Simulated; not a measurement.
# Notes on CuF2

```yaml
crystal:
  lattice:
    - [4.56829, 0.00000, 0.00000]
    - [0.00000, 4.51852, 0.00000]
    - [-0.38380, 0.00000, 3.28193]
  atoms:
    - { symbol: Cu, position: [0.00000, 0.00000, 0.00000] }
    - { symbol: Cu, position: [0.50000, 0.50000, 0.50000] }
    - { symbol: F, position: [0.30000, 0.30000, 0.04400] }
    - { symbol: F, position: [0.20000, 0.80000, 0.45600] }
    - { symbol: F, position: [0.70000, 0.70000, 0.95600] }
    - { symbol: F, position: [0.80000, 0.20000, 0.54400] }
```

Method: LDA, spin-orbit coupling; PAW, plane waves to 420 eV, 4×4×6 Γ-centred mesh, fermi-dirac occupations (width 0.1 eV), atoms fixed.

Magnetic state (reached from a saved solution, and it need not be the lowest): Cu1 along (-0.03, 0.99, -0.13), Cu2 along (0.01, -0.98, -0.21).

- Stress: The pressure is -5.1 GPa (compression positive), so with the atoms held at these fractions the cell would first shrink. The principal stresses -5.7, -5.0, -4.6 GPa differ, so its shape would change too.
- Charges: Bader charges in e: Cu +1.30, F -0.65. In the mean Cu gives up most and F takes most.
- Electronic structure: It is a metal, with about 2.4 states/eV a cell as the mean within 0.25 eV of the Fermi level, mostly Cu d (68 %) and F p (29 %).
- Formation energy: -1.63 eV an atom against the elements' usual phases (free molecules for gases, crystals otherwise, with no correction for O₂ or N₂), so it is bound against them; other compounds may still compete. Relaxing would lower it.
- Forces: The largest is on F3 (and as large on other atoms): 0.21 eV/Å, components (-0.15, -0.14, 0.04). It makes 117° with the line to a nearest neighbour, Cu2 at 1.90 Å.
- Moments: Cu1 0.49, Cu2 0.49 μB of spin moment in Bader basins; net size 0.22 μB a cell.

Origin: a database entry at a rescaled volume. Caveats: the k mesh is coarse if the cell is a metal; the SCF threshold is loose for a stress.

Time and hardware: the run behind this (6 atoms in its input) took 2.5 min on 2 threads (processor not recorded). The program was a development build.
